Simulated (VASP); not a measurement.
# From an unnamed-code input to VASP: TlBr (strained database structure)

Unnamed-code input

```yaml
crystal:
  lattice:
    - [0.0, 3.3016900215, 3.3016900215]
    - [3.1785369837, 0.0, 3.3016900215]
    - [3.1785369837, 3.3016900215, 0.0]
  atoms:
    - { symbol: Tl, position: [0.0, 0.0, 0.0] }
    - { symbol: Br, position: [0.5, 0.5, 0.5] }
kpoints:
  mp_grid: { grid: [6, 6, 6] }
  band_path:
    path:
      - [0.0, 0.0, 0.0]
      - [0.5, 0.0, 0.5]
      - [0.625, 0.25, 0.625]
      - [0.375, 0.375, 0.75]
      - [0.5, 0.5, 0.5]
      - [0.5, 0.25, 0.75]
      - [0.0, 0.0, 0.5]
    npoints: 1
hamiltonian:
  xc: pbe
scf:
  occupations: { method: fermi_dirac, width: 0.02 }
  n_extra_bands: 4
output:
  forces: true
  stress: true
  eigenvalues: true
```

Task: Which VASP files do the same job?

Result: 

INCAR

```
LWAVE = .FALSE.
SIGMA = 0.02
EDIFF = 1E-7
IBRION = -1
ENCUT = 520
NELM = 120
LCHARG = .FALSE.
LASPH = .TRUE.
ISIF = 2
NSW = 0
PREC = Accurate
GGA = PE
ISMEAR = -1
LREAL = .FALSE.
NBANDS = 17
```

KPOINTS

```
KPOINTS created by Atomic Simulation Environment
0
Gamma
6 6 6
0 0 0
```

KPOINTS_OPT

```
special points
7
Reciprocal
0.0000000000 0.0000000000 0.0000000000 1
0.5000000000 0.0000000000 0.5000000000 1
0.6250000000 0.2500000000 0.6250000000 1
0.3750000000 0.3750000000 0.7500000000 1
0.5000000000 0.5000000000 0.5000000000 1
0.5000000000 0.2500000000 0.7500000000 1
0.0000000000 0.0000000000 0.5000000000 1
```

POSCAR

```
Tl Br
 1.0000000000000000
     0.0000000000000000    3.3016900214999998    3.3016900214999998
     3.1785369836999999    0.0000000000000000    3.3016900214999998
     3.1785369836999999    3.3016900214999998    0.0000000000000000
 Tl  Br
   1   1
Cartesian
  0.0000000000000000  0.0000000000000000  0.0000000000000000
  3.1785369836999995  3.3016900215000002  3.3016900215000007
```

VASP ran with the recommended PBE PAW datasets (20 valence electrons in the cell). Other inputs would serve too.

```json
{"": "gap between bands v and c", "unnamed code": "1.87 eV", "VASP": "1.88 eV"}
{"": "least direct gap", "unnamed code": "1.87 eV", "VASP": "1.88 eV"}
{"": "pressure", "unnamed code": "2.6 GPa", "VASP": "2.5 GPa"}
```

The two codes use different PAW datasets and cutoffs. VASP's cell holds 20 valence electrons and the unnamed code's 20. The unnamed code's stress includes a Pulay correction; VASP's doesn't.

Cost: the PBE single point behind this (2 atoms in its input) took 35 s of wall time on one MPI rank of Intel Xeon Platinum 8488C. The command was `mpirun -np 1 vasp_std`. The host was shared with other jobs.
